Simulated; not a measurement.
# PbClF (Matlockite) (P4/nmm) in the unnamed code: further runs

The runs below take PbClF (Matlockite) through band structure, with HSE06, PBE0.

Everything below comes from runs of the unnamed code. Logs are shortened: lines on timing, memory, paths and dates and some standing lists are left out, and cuts for length are marked.

**1. Starting point**

It takes space group P4/nmm (No. 129, tetragonal). The conventional cell has a = 4.106 Å, b = 4.106 Å, c = 7.230 Å, α = 90.00°, β = 90.00°, γ = 90.00°. Pb (site symmetry 4mm) is surrounded by 4 F at 2.51 Å. Cl (site symmetry 4mm) is surrounded by 5 Pb at 3.10 to 3.25 Å and 4 F at 3.26 Å. F (site symmetry -4m2) has 4 Pb at 2.51 Å as nearest neighbours.

**2. Band structure, HSE06**

Contents of input:

```
crystal:
  lattice:
    - [4.106, 0.0, 0.0]
    - [0.0, 4.106, 0.0]
    - [0.0, 0.0, 7.23]
  atoms:
    - { symbol: Pb, position: [0.5, 0.0, 0.8] }
    - { symbol: Pb, position: [0.0, 0.5, 0.2] }
    - { symbol: Cl, position: [0.5, 0.0, 0.35] }
    - { symbol: Cl, position: [0.0, 0.5, 0.65] }
    - { symbol: F, position: [0.5, 0.5, 0.0] }
    - { symbol: F, position: [0.0, 0.0, 0.0] }
hamiltonian:
  xc: hse06
  pseudopotentials: { kind: paw }
kpoints:
  mp_grid: { grid: [4, 4, 4] }
  band_path:
    path:
      - [[0.0, 0.0, 0.0], [0.0, 0.5, 0.0], [0.5, 0.5, 0.0], [0.0, 0.0, 0.0], [0.0, 0.0, 0.5], [0.0, 0.5, 0.5], [0.5, 0.5, 0.5], [0.0, 0.0, 0.5]]
      - [[0.0, 0.5, 0.0], [0.0, 0.5, 0.5]]
      - [[0.5, 0.5, 0.0], [0.5, 0.5, 0.5]]
    npoints: 4
scf:
  occupations: { method: fermi_dirac, width: 0.05 }
  n_extra_bands: 15
output:
  forces: true
  stress: true
  eigenvalues: true
  fatbands: false
  write_density: true
  write_potential: true
  elf: true
  volumetric_format: npy
```

Potentials or basis: unnamed-code PAW.

The program printed:

```text
Warning: output.stress: scf.convergence.dr2_threshold = 1e-7 eV (the SCF's general default) is looser than the 6e-10 eV advised for a printed stress (1e-10 eV for each atom of the cell: 6). What an SCF threshold leaves in a stress goes as its square root, and in the free energy as the threshold itself, and one threshold admits the most on a small cell: of the crystals measured, under no hybrid functional and no lock of the moments, on runs that ended without the residual-converged pass, on stresses that held no estimate of that error, the worst erred by over 100 MPa in a component at 1e-7 eV an atom and by under 5 at 1e-10. Set scf.convergence.dr2_threshold to 6e-10 eV or tighter. The threshold is an SCF's pass mark: one that does not reach it within its budget of iterations ends unconverged, or closes short of it on a stop that the run arms, and scf.convergence.dr2_threshold's page says what that costs each kind of run
Warning: output.stress: scf.exx.energy_threshold = 1e-6 eV is looser than the 6e-8 eV advised for a stress under a hybrid functional (1e-8 eV for each atom of the cell: 6). Every SCF of the exchange loop can meet its threshold on dr2 while the loop round them stops early: no threshold on dr2 bounds what that leaves in the stress. Set scf.exx.energy_threshold to 6e-8 eV or tighter. The threshold is the loop's pass mark: a loop that does not reach it within its budget of cycles ends unconverged, and scf.exx.energy_threshold's page has the law
scf.n_extra_bands = 15 over 28 filled bands (N_el = 56.0): the run solves 43 bands
GPUs: using 1 of 1 available (devices: 1).
Engine: dft, x86_64-unknown-linux-gnu
Pseudopotentials: kind: paw
Pseudopotential: Pb, paw, valence charge 14, recommended cutoff 420 eV (normal), Pb.paw
Pseudopotential: Cl, paw, valence charge 7, recommended cutoff 420 eV (normal), Cl.paw
Pseudopotential: F, paw, valence charge 7, recommended cutoff 420 eV (normal), F.paw
Functional definition: HSE06
  parameter a = 0.25
  parameter omega = 0.11/bohr
  exchange = pbe_x - a*pbe_x_sr(omega) + a*exact_x_sr(omega)
  correlation = pbe_c
device memory: the entry about to start is reckoned to put 1.2 GiB on a device that reports 60.0 GiB free (of which the cap on the GPU budget leaves the run 18.0 GiB)
GPU FFT provider: cuFFT
GPU libraries: cuBLAS 13.8.2, cuFFT 12.4.0, cuSOLVER 12.3.4
Crystal: 6 atoms, lattice volume = 121.892 Å³
Basis set: ecut = 420 eV, 2385 PW (Γ), exchange–correlation on 60×60×100 points (8 copies of the dense FFT grid, shifted against one another)
Bands: 43, of which v1, the nominal top of the filled ones, is band 28 counted from 1 (27 counted from 0)
Symmetry: 16 space group operations
Space group: P4/nmm (ITA 129), of the structure as read, at distance tolerance 5.0e-5 Å
k-points: 18 of 64
Non-local potential: Pb, projectors of the file, l = 0: 2, l = 1: 2, l = 2: 2, l = 3: 2
Non-local potential: Cl, projectors of the file, l = 0: 2, l = 1: 2, l = 2: 2
Non-local potential: F, projectors of the file, l = 0: 2, l = 1: 2, l = 2: 1
PAW form: soft (Blöchl's): semilocal exchange-correlation on the pseudo side does not see the compensation charge
PAW frozen core: Pb, regenerated for the run's functional, and the local potential with it (the file was generated under x = pbe(κ = 0.804, μ = 0.2195149727645171), c = pbe(β = 0.06672455060314922))
PAW frozen core: Cl, regenerated for the run's functional, and the local potential with it (the file was generated under x = pbe(κ = 0.804, μ = 0.2195149727645171), c = pbe(β = 0.06672455060314922))
PAW frozen core: F, regenerated for the run's functional, and the local potential with it (the file was generated under x = pbe(κ = 0.804, μ = 0.2195149727645171), c = pbe(β = 0.06672455060314922))
PAW one-centre angular grid: Pb, 590 points (default); XC on 64 Gauss nodes
PAW one-centre angular grid: Cl, 110 points (default); XC on 64 Gauss nodes
PAW one-centre angular grid: F, 110 points (default); XC on 64 Gauss nodes
Initial density: superposition of atomic densities (neutral atoms: chi_scale 0, normalization atom), corrected by the library's trained network
Initial wavefunctions: pseudopotential atomic-orbital guess
GPU buffer pool allocated for 45000 grid points (all kernels)
GPU transforms: local potential and band sums: pruned to the plane-wave sphere, on 27×27×50
Functional: x = pbe(κ = 0.804, μ = 0.2195149727645171), c = pbe(β = 0.06672455060314922), warm-up for x = pbe(κ = 0.804, μ = 0.2195149727645171) + 0.25 (exact − pbe) at short range (hse, ω = 0.20786987370883472 Å⁻¹), c = pbe(β = 0.06672455060314922); HSE06 as pw.x's `hse` composes it (authors' and Libxc's form: `xc: wpbeh`)
[... 24 lines left out ...]
SCF iter   8: F=-27601.763444 eV  HF=-27601.763445 eV  |F-HF|=1.54e-6  |Δ(HF+E_count)|=   1.13e-5  Δρ=3.24e-5  dr2=3.26e-6  ethr=4.55e-8  ⟨swp⟩=3.4  Hψ=1451  notcnv=0  defer=1
SCF 2 stopped early in 8 iterations: F = -27601.763444 eV  dr2 = 3.26e-6
  Residual-converged pass: ⟨swp⟩=4.0  Hψ=2071  notcnv=0  max |occ|·‖R‖ = 6.0e-6 eV (tolerance 6.7e-6 eV)  dr2=3.62e-6  dr2_onsite=1.34e-7  max |Δocc| = 0.0e0
hybrid outer 1: dexx = +1.636e-2 eV, tail = 3.38e-5 eV
GPU FFT provider: cuFFT
GPU libraries: cuBLAS 13.8.2, cuFFT 12.4.0, cuSOLVER 12.3.4
GPU buffer pool allocated for 45000 grid points (all kernels)
GPU transforms: local potential and band sums: pruned to the plane-wave sphere, on 27×27×50
Exchange kernel: α = 0.2500, screened, ω = 0.2079 Å⁻¹, Wigner–Seitz truncation, v(0) = 1040.2889 eV·Å³, q-mesh 4×4×4, nearest image of the exchange supercell L = 16.42 Å, pair-density grid 20×20×36, without the augmentation charges, whose exchange is taken in its separable form by FFT convolution over the k-point mesh (sized by the pseudopotential files, 30×30×50 at the most), smooth part of the exact exchange by density-matrix convolution in up to 4.39 GiB of GPU memory as planned if the GPU has room (build and FFT work areas not counted)
Frozen-core exchange: fock
SCF iter   1: F=—  HF=-27601.763232 eV  |F-HF|=—  |Δ(HF+E_count)|=         —  Δρ=5.12e-5  dr2=1.87e-6  ethr=3.02e-7  ⟨swp⟩=5.9  Hψ=1928  notcnv=0
preconditioner: auto → none  [insulator: Δε(μ)=4.488 eV  Ē_g=21.037 eV  σ=0.050 eV  W_gap=1.00  n_scr=36 (ndim 8)  ℏωp=25.2 eV  f_vac=0.014  D(μ)=0.00/eV (n_scr^D=0)]
SCF iter   2: F=—  HF=-27601.763232 eV  |F-HF|=—  |Δ(HF+E_count)|=   2.25e-8  Δρ=1.89e-5  dr2=1.69e-7  ethr=2.96e-9  ⟨swp⟩=4.0  Hψ=1852  notcnv=0
SCF iter   3: F=—  HF=-27601.763233 eV  |F-HF|=—  |Δ(HF+E_count)|=   4.44e-7  Δρ=6.25e-6  dr2=4.71e-8  ethr=2.26e-10  ⟨swp⟩=5.8  Hψ=2064  notcnv=0  defer=4
SCF iter   4: F=—  HF=-27601.763233 eV  |F-HF|=—  |Δ(HF+E_count)|=   1.10e-8  Δρ=1.73e-6  dr2=3.24e-9  ethr=8.00e-11  ⟨swp⟩=3.6  Hψ=1535  notcnv=0  defer=1
SCF iter   5: F=-27601.763233 eV  HF=-27601.763233 eV  |F-HF|=1.28e-9  |Δ(HF+E_count)|=   4.97e-9  Δρ=1.16e-6  dr2=1.41e-9  ethr=4.29e-12  ⟨swp⟩=5.8  Hψ=1970  notcnv=0  defer=16
SCF 3 converged in 5 iterations: F = -27601.763233 eV  dr2 = 1.41e-9
  Residual-converged pass: ⟨swp⟩=3.0  Hψ=1489  notcnv=0  max |occ|·‖R‖ = 7.4e-7 eV (tolerance 7.7e-7 eV)  dr2=1.40e-9  dr2_onsite=9.14e-11  max |Δocc| = 0.0e0
hybrid outer 2: dexx = +4.418e-7 eV, tail = 1.36e-8 eV, Δε = 2.12e-3 eV (about 5.00e-5 eV left of the loop's levels), ΔF = 6.68e-3 eV/Å (tail 6.75e-4)
device memory: the entry about to start is reckoned to put 0.9 GiB on a device that reports 58.4 GiB free (of which the cap on the GPU budget leaves the run 18.0 GiB)
NSCF: frozen V_eff on 39 k-points, pencils in batches of 32, up to order 192
hybrid SCF converged: 2 outer / 13 inner (+2 warm-up), last move |dexx| = 4.42e-7 eV, tail = 1.36e-8 eV
Stability not checked: this state was not tested for a lower state beside it, because the functional holds exact exchange (a hybrid, or Hartree-Fock), whose exchange loop this test does not read (fock_operator; see scf.lower_state_search)
Free energy (F): -27601.763233 eV
Frozen-core exchange: fock
Harris-Foulkes:  -27601.763233 eV  (|F-HF|=1.28e-9)
Internal energy: -27601.763233 eV  (E = F + TS)
E sigma→0 (E₀):  -27601.763233 eV
Fermi energy:    7.180071 eV
--- Per-component energies (eV) ---
  E_band       = -293.574123
  E_kinetic    = 1310.111391
  E_local      = -4206.779671  (includes V_loc(G=0)·N_el)
  E_nonlocal   = 901.251990
  E_hartree    = 1652.915335
  E_xc         = -653.023513
  E_vxc        = -570.408490  (∫ρ·V_xc dr)
  E_exx        = -146.483536  (= α·E_x^exact, valence–valence)
  E_paw        = -22552.023524  (= ΣΔE_a)
  E_vpaw       = -740.620027  (= ΣTr[D̂ρ^β])
  E_aug_tail   = 0.004364  (compensation charges beyond the density's cutoff)
  E_ewald      = -3908.115197
  E_core_change = 0.379128  (= ΣΔE_core)
  E_smearing   = -0.000000  (= −TS)
  E_closure    = 0.000001  (closes the sum)
  Σ components = -27601.763233   (vs F -27601.763233, Δ=0.00e0)
--- Forces (eV/Å), atoms counted from 1 ---
  atom   1  Pb    -0.00000000     0.00000000    -0.38064292
  atom   2  Pb     0.00000000     0.00000000     0.38064292
  atom   3  Cl     0.00000000     0.00000000    -0.02498421
  atom   4  Cl    -0.00000000     0.00000000     0.02498421
  atom   5  F     -0.00000000     0.00000000     0.00000000
  atom   6  F      0.00000000     0.00000000    -0.00000000
  max |Σ_I F_I| component: 3.47e-18 eV/Å
--- Stress (GPa, compression-positive) ---
        1.315407      -0.000000      -0.000000
       -0.000000       1.315407      -0.000000
       -0.000000      -0.000000       1.744860
  P = ⅓ Tr σ = 1.4586 GPa (14.586 kbar)
--- Band table (eV; the first three rows and the last of 18) ---
  k-point 0: bands = ["-19.3962", "-18.9526", "-11.5525", "-11.5433", "-11.5311", "-11.5311", "-11.4882", "-11.4668", "-11.4668", "-11.4542", "-11.4390", "-11.3839", "-9.8004", "-9.2472", "-2.3333", "-0.2428", "-0.0080", "-0.0080", "1.2028", "1.5133", "1.5133", "2.6558", "2.9385", "3.2935", "3.2935", "3.8356", "3.8356", "4.5811", "10.3683", "11.5365", "12.7468", "12.7468", "13.6562", "13.7177", "13.7177", "15.9178", "16.7028", "17.1205", "18.0160", "18.0160", "18.6185", "19.7614", "20.3378"]
  k-point 1: bands = ["-19.3962", "-18.9526", "-11.5435", "-11.5421", "-11.5298", "-11.5298", "-11.4960", "-11.4682", "-11.4682", "-11.4541", "-11.4391", "-11.3836", "-9.8123", "-9.2424", "-2.1994", "-0.5406", "0.0030", "0.0030", "1.2026", "1.5127", "1.5127", "2.5749", "3.1892", "3.1892", "3.2789", "3.9316", "3.9316", "4.7407", "9.8347", "11.2840", "12.8732", "12.8732", "13.5746", "13.5746", "13.7607", "15.6754", "17.1697", "18.0116", "18.0116", "18.0473", "18.6546", "20.0007", "20.1585"]
  k-point 2: bands = ["-19.3961", "-18.9526", "-11.5438", "-11.5283", "-11.5283", "-11.5224", "-11.5131", "-11.4698", "-11.4698", "-11.4539", "-11.4393", "-11.3834", "-9.8239", "-9.2379", "-2.0186", "-0.8602", "0.0142", "0.0142", "1.2027", "1.5120", "1.5120", "2.5083", "3.1064", "3.1064", "3.6135", "4.0061", "4.0061", "4.8879", "9.3763", "10.9950", "13.1163", "13.1163", "13.3145", "13.3145", "13.8892", "15.4220", "17.6320", "18.0081", "18.0081", "18.6952", "19.8018", "19.8978", "20.0034"]
  k-point 17: bands = ["-19.1557", "-19.1557", "-11.5822", "-11.5822", "-11.4790", "-11.4790", "-11.4641", "-11.4641", "-11.4429", "-11.4429", "-11.3831", "-11.3831", "-9.1392", "-9.1392", "-2.4661", "-2.4661", "0.0580", "0.0580", "1.7580", "1.7580", "2.1915", "2.1915", "2.5963", "2.5963", "2.9690", "2.9690", "3.7802", "3.7802", "11.1910", "11.1910", "12.0621", "12.0621", "13.0095", "13.0095", "16.2922", "16.2922", "18.5979", "18.5979", "19.9426", "19.9426", "20.9036", "20.9036", "22.0588"]
```

Wall time 74 s (1 × NVIDIA H100 80GB HBM3 with 2 threads of AMD EPYC 7R13 (Zen 3), shared host); peak memory 3 GiB.

Results:

- Free energy: -27601.7632 eV
- Pressure: 1.5 GPa
- Largest force: 0.381 eV/Å
- Band gap on the k mesh: 4.49 eV, direct
- Band gap along the path: 4.48 eV, indirect (least direct gap 4.49 eV)

Forces on the atoms (eV/Å):
```
Pb   0.000  0.000 -0.381
Pb   0.000  0.000  0.381
Cl   0.000  0.000 -0.025
Cl   0.000  0.000  0.025
F    0.000  0.000  0.000
F    0.000  0.000  0.000
```

Levels at the corners of the path, in eV from the valence-band top:
```csv
point,band 24,band 25,band 26,band 27,band 28,band 29,band 30,band 31,band 32,band 33
Γ,-1.60,-1.60,-1.06,-1.06,-0.31,5.47,6.64,7.85,7.85,8.76
X,-1.15,-1.03,-1.03,-0.05,-0.05,5.65,5.65,6.97,6.97,7.55
M,-2.97,-1.31,-1.31,-0.64,-0.64,6.27,6.27,7.51,7.51,7.91
Γ,-1.60,-1.60,-1.06,-1.06,-0.31,5.47,6.64,7.85,7.85,8.76
Z,-1.79,-1.28,-0.89,-0.89,-0.01,4.48,6.10,8.22,8.22,8.42
R,-1.04,-1.00,-1.00,-0.08,-0.08,5.40,5.40,7.01,7.01,7.08
A,-2.30,-1.93,-1.93,-1.12,-1.12,6.30,6.30,7.17,7.17,8.11
Z,-1.79,-1.28,-0.89,-0.89,-0.01,4.48,6.10,8.22,8.22,8.42
X,-1.15,-1.03,-1.03,-0.05,-0.05,5.65,5.65,6.97,6.97,7.55
R,-1.04,-1.00,-1.00,-0.08,-0.08,5.40,5.40,7.01,7.01,7.08
M,-2.97,-1.31,-1.31,-0.64,-0.64,6.27,6.27,7.51,7.51,7.91
A,-2.30,-1.93,-1.93,-1.12,-1.12,6.30,6.30,7.17,7.17,8.11
```

Caveat: spin-orbit coupling is left out, which as a rule narrows the gap of such compounds by several tenths of an eV; the PAW data sets come from PBE, with cores solved anew for the run's functional, which leaves a small shift of forces and pressure; the thresholds are loose for stress.

**3. Band structure, PBE0**

input, as its differences from that of step 2:

```diff
@@ -13,3 +13,3 @@
 hamiltonian:
-  xc: hse06
+  xc: pbe0
   pseudopotentials: { kind: paw }
@@ -31,5 +31 @@
   fatbands: false
-  write_density: true
-  write_potential: true
-  elf: true
-  volumetric_format: npy
```

Potentials or basis: unnamed-code PAW.

Run time: 84 s. Hardware: 1 × NVIDIA H100 80GB HBM3 with 2 threads of AMD EPYC 7R13 (Zen 3), shared host; peak memory 2.9 GiB.

The run converged. Its results:

```
Free energy             : -27596.3632 eV
Pressure                : 1.3 GPa
Largest force           : 0.373 eV/Å
Band gap on the k mesh  : 5.19 eV, direct
Band gap along the path : 5.18 eV, indirect (least direct gap 5.19 eV)
```

Forces on the atoms (eV/Å):
```
Pb   0.000  0.000 -0.373
Pb   0.000  0.000  0.373
Cl   0.000  0.000 -0.026
Cl   0.000  0.000  0.026
F    0.000  0.000  0.000
F    0.000  0.000  0.000
```

Stress tensor (GPa, compression positive):
```
1.19 0.00 0.00
0.00 1.19 0.00
0.00 0.00 1.59
```

Levels at the corners of the path, in eV from the valence-band top:
| point | band 26 | band 27 | band 28 | band 29 | band 30 | band 31 |
| --- | --- | --- | --- | --- | --- | --- |
| Γ | -1.09 | -1.09 | -0.34 | 6.18 | 7.37 | 8.59 |
| X | -1.05 | -0.05 | -0.05 | 6.35 | 6.35 | 7.69 |
| M | -1.35 | -0.67 | -0.67 | 6.99 | 6.99 | 8.24 |
| Γ | -1.09 | -1.09 | -0.34 | 6.18 | 7.37 | 8.59 |
| Z | -0.92 | -0.92 | -0.02 | 5.18 | 6.80 | 8.96 |
| R | -1.03 | -0.08 | -0.08 | 6.10 | 6.10 | 7.74 |
| A | -1.97 | -1.15 | -1.15 | 7.02 | 7.02 | 7.89 |
| Z | -0.92 | -0.92 | -0.02 | 5.18 | 6.80 | 8.96 |
| X | -1.05 | -0.05 | -0.05 | 6.35 | 6.35 | 7.69 |
| R | -1.03 | -0.08 | -0.08 | 6.10 | 6.10 | 7.74 |
| M | -1.35 | -0.67 | -0.67 | 6.99 | 6.99 | 8.24 |
| A | -1.97 | -1.15 | -1.15 | 7.02 | 7.02 | 7.89 |

Caveat: spin-orbit coupling is left out, which as a rule narrows the gap of such compounds by several tenths of an eV; the PAW data sets come from PBE, with cores solved anew for the run's functional, which leaves a small shift of forces and pressure; the thresholds are loose for stress.
